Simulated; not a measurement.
The following input was run with an electronic-structure code.

```yaml
crystal:
  lattice:
    - [3.0342571353, 0.0, 0.0]
    - [0.0, 3.0342571353, 0.0]
    - [0.0, 0.0, 3.0345334696]
  atoms:
    - { symbol: V, position: [0.5, 0.5, 0.5] }
    - { symbol: Ru, position: [0.0, 0.0, 0.0] }
basis:
  ecutwfc: 420
kpoints:
  mp_grid: { grid: [14, 14, 14] }
hamiltonian:
  xc: pbe
scf:
  occupations: { method: gaussian, width: 0.1 }
output:
  forces: true
  stress: true
  eigenvalues: true
relax:
  adjacent_minimum: "off"
  f_tol: 0.01
  max_steps: 30
  cell: { stress_tol: 0.1, fix: [volume] }
```

Command:
```bash
dft run input.yaml --threads 1 --pin off --max-ram 2560MiB --backend cpu --events-out ev --progress --plain --runs-dir out
```

Level of theory: DFT PBE, scalar-relativistic, plane waves, PAW.

From the run's log, abridged (final results; tables in files aren't shown):

```
SCF 2 converged in 7 iterations: F = -8791.537263 eV  dr2 = 8.24e-16
SCF converged after 7 iterations
Free energy (F): -8791.537263 eV
Harris-Foulkes:  -8791.537263 eV  (|F-HF|=3.64e-12)
Internal energy: -8791.518894 eV  (E = F + TS)
E sigma→0 (E₀):  -8791.528079 eV
Entropy (-TS):   -0.018370 eV (-9.185 meV/atom)
Fermi energy:    19.956394 eV
--- Per-component energies (eV) ---
  E_band       = -229.957064
  E_kinetic    = 848.178755
  E_local      = -2227.362748  (includes V_loc(G=0)·N_el)
  E_nonlocal   = 295.991958
  E_hartree    = 837.453318
  E_xc         = -320.654602
  E_vxc        = -404.104344  (∫ρ·V_xc dr)
  E_paw        = -4572.343745  (= ΣΔE_a)
  E_vpaw       = -417.567399  (= ΣTr[D̂ρ^β])
  E_aug_tail   = 0.000077  (compensation charges beyond the density's cutoff)
  E_ewald      = -3652.781907
  E_smearing   = -0.018370  (= −TS)
--- Forces (eV/Å), atoms counted from 1 ---
  atom   1  V      0.00000000     0.00000000     0.00000000
  atom   2  Ru     0.00000000     0.00000000     0.00000000
--- Stress (GPa, compression-positive) ---
       -6.912366       0.000000       0.000000
        0.000000      -6.912366       0.000000
        0.000000       0.000000      -6.921052
  P = ⅓ Tr σ = -6.9153 GPa (-69.153 kbar)
--- Band table (eV; the first three rows and the last of 288) ---
  k-point 0: bands = ["-53.2594", "-44.9248", "-23.1899", "-23.1897", "-23.1897", "-18.6619", "-18.6618", "-18.6618", "12.1097", "14.5340", "14.5342", "17.9207", "17.9207", "17.9215", "20.5509", "20.5518", "22.0277", "22.0278", "22.0278"]
  k-point 1: bands = ["-53.2587", "-44.9244", "-23.1973", "-23.1882", "-23.1882", "-18.6704", "-18.6625", "-18.6625", "12.2155", "14.5852", "14.6098", "17.9067", "17.9067", "17.9586", "20.4635", "20.5839", "21.8589", "21.8589", "21.9740"]
  k-point 2: bands = ["-53.2568", "-44.9231", "-23.2178", "-23.1840", "-23.1840", "-18.6943", "-18.6646", "-18.6646", "12.5244", "14.7359", "14.8262", "17.8697", "17.8697", "18.0679", "20.2114", "20.6760", "21.4330", "21.4330", "21.8185"]
  k-point 287: bands = ["-53.2206", "-44.8887", "-23.3082", "-23.3081", "-23.3081", "-18.8060", "-18.8060", "-18.8059", "15.8647", "15.8651", "15.8651", "17.8601", "17.8605", "17.8605", "20.1808", "20.1815", "21.4477", "21.4481", "29.0967"]
--- Relaxed structure (1 steps of the walk, 1 accepted, 1 SCFs on fresh bases) ---
  F+E_penalty+E_count = -8791.53726346 eV   max|allowed force component| = 2.347e-29 eV/Å   (the final SCF, on the basis selected at the relaxed cell)
  cell:  # Å, volume = 27.9381 Å³
    - [3.0342571353, 0.0, 0.0]
    - [0.0, 3.0342571353, 0.0]
    - [0.0, 0.0, 3.0345334696]
  atoms:
    - { symbol: V, position: [0.5, 0.5, 0.49999999] }
    - { symbol: Ru, position: [0.0, 0.0, 0.0] }
```

The relaxation met its thresholds.

Time: 15 s on 1 thread of Arm Neoverse V2, on a shared host, peak memory 0.43 GiB.

Spin polarisation was left out, and a magnetic state may lie lower.